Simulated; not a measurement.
Input and command of a plane-wave DFT calculation:

```yaml
crystal:
  lattice:
    - [3.7346544979, 0.0, 0.0]
    - [0.0, 3.7346544979, 0.0]
    - [0.0, 0.0, 5.4864987959]
  atoms:
    - { symbol: "Y", position: [0.5, 0.0, 0.7122555273] }
    - { symbol: "Y", position: [0.0, 0.5, 0.2877444727] }
    - { symbol: O, position: [0.0, 0.0, 0.5] }
    - { symbol: O, position: [0.5, 0.5, 0.5] }
    - { symbol: F, position: [0.5, 0.5, 0.0] }
    - { symbol: F, position: [0.0, 0.0, 0.0] }
basis:
  ecutwfc: 420
kpoints:
  mp_grid: { grid: [6, 6, 4] }
hamiltonian:
  xc: pbesol
scf:
  occupations: { method: gaussian, width: 0.02 }
output:
  forces: true
  stress: true
  eigenvalues: true
relax:
  adjacent_minimum: "off"
  f_tol: 0.008
  max_steps: 40
  cell: { stress_tol: 0.015, fix: [a, b, gamma] }
```

```bash
dft run input.yaml --threads 1 --pin off --max-ram 2560MiB --backend cpu --events-out ev --progress --plain --runs-dir out
```

Processor: Intel(R) Xeon(R) Processor @ 2.70GHz, 1 thread, on a host shared with other jobs.

Q: How long does it run, and how much memory does it take?

A: About 23 s on 1 thread of Intel(R) Xeon(R) Processor @ 2.70GHz (shared host), peak memory 0.4 GiB. It solves 30 bands at 30 k points (the mesh reduced by the symmetry that the task leaves, which can be less than the crystal's) with about 1499 plane waves (on the last cell), in 32 SCF iterations over 6 ionic steps.
